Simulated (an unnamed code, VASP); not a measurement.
## One calculation of MgSb, two programs

```xyz
2
Lattice="0.0000 3.0045 3.0045 3.0045 0.0000 3.0045 3.0045 3.0045 0.0000" Properties=species:S:1:pos:R:3 pbc="T T T"
Mg    0.0000    0.0000    0.0000
Sb    3.0045    3.0045    3.0045
```

Alike in both runs: task single point; functional PBE; k mesh 12 × 12 × 12; occupations gaussian, width 0.1 eV; no spin polarisation.

|  | VASP | unnamed code |
| --- | --- | --- |
| version | VASP 6.6.1 | unnamed code |
| potentials or method | VASP PAW PBE potentials, release 64 (Mg, Sb) | scalar-relativistic, plane waves, PAW |
| plane-wave cutoff (eV) | 520 | 420 |
| valence electrons in the cell | 7 | 25 |

|  | VASP | unnamed code | unnamed code less VASP |
| --- | --- | --- | --- |
| gap on the k mesh at the Fermi level (eV) | none | none | - |
| pressure (GPa) | -1.4 | -1.3 | +0.02 |

A gap of «none» marks a metal or a gap that the smearing closes. With one functional, cell and mesh, what is left measures potentials, basis and numerics. The two sets of potentials don't hold the same shells in valence.

The runs have no spin-orbit coupling, so splittings on Sb are missing.

Time and hardware:

|  | VASP | unnamed code |
| --- | --- | --- |
| wall time | not given | 7.3 s |
| run on | 1 core | 1 thread |
| processor | Intel Xeon Platinum 8488C (Sapphire Rapids) | not recorded |
| launch command | `mpirun -np 1 vasp_std > vasp.out` | `dft run input.yaml --threads 1 --pin off --max-ram 1331MiB --backend cpu --events-out ev --progress --plain --runs-dir out` |

Each run was timed once on a host shared with other jobs, which can slow it. A time includes anything else that the run computed. The unnamed code was a development build. These times show the scale of the cost.
